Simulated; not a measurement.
TaRu: single point with PBE

TaRu:

```xyz
2
Lattice="3.1870 0.0000 0.0000 0.0000 3.1870 0.0000 0.0000 0.0000 3.1870" Properties=species:S:1:pos:R:3 pbc="T T T"
Ta    1.5935    1.5935    1.5935
Ru    0.0000    0.0000    0.0000
```

```yaml
Program: an electronic-structure code
Task: single point
Functional: PBE
Potentials_or_basis: built-in PAW
Cutoff: "420 eV (not typed: the program's choice for these potentials)"
k_mesh: 8 × 8 × 8
Occupations: fermi-dirac, width 0.05 eV
Spin: no spin polarisation
```

```json
{"Pressure": "-2.7 GPa", "Band gap on the k mesh": "none (metal or under the smearing width)"}
```

Levels at points of the mesh, in eV from the Fermi level:
```csv
k point,band 13,band 14,band 15,band 16,band 17,band 18
"(0.00, 0.00, 0.00)",-2.35,-2.35,0.98,0.98,3.97,3.97
"(0.00, 0.00, -0.50)",-2.35,-2.33,-1.38,-0.03,-0.03,0.78
"(0.00, -0.50, -0.50)",-0.36,0.08,0.49,0.49,1.58,4.01
"(-0.50, -0.50, -0.50)",-2.93,-2.93,-0.28,-0.28,4.18,4.18
```

Wall time 0.45 s on 2 threads of Intel(R) Xeon(R) 6975P-C (Granite Rapids), with other jobs on the host, peak memory 0.35 GiB.

Spin-orbit coupling is left out, which matters for the levels of Ta.
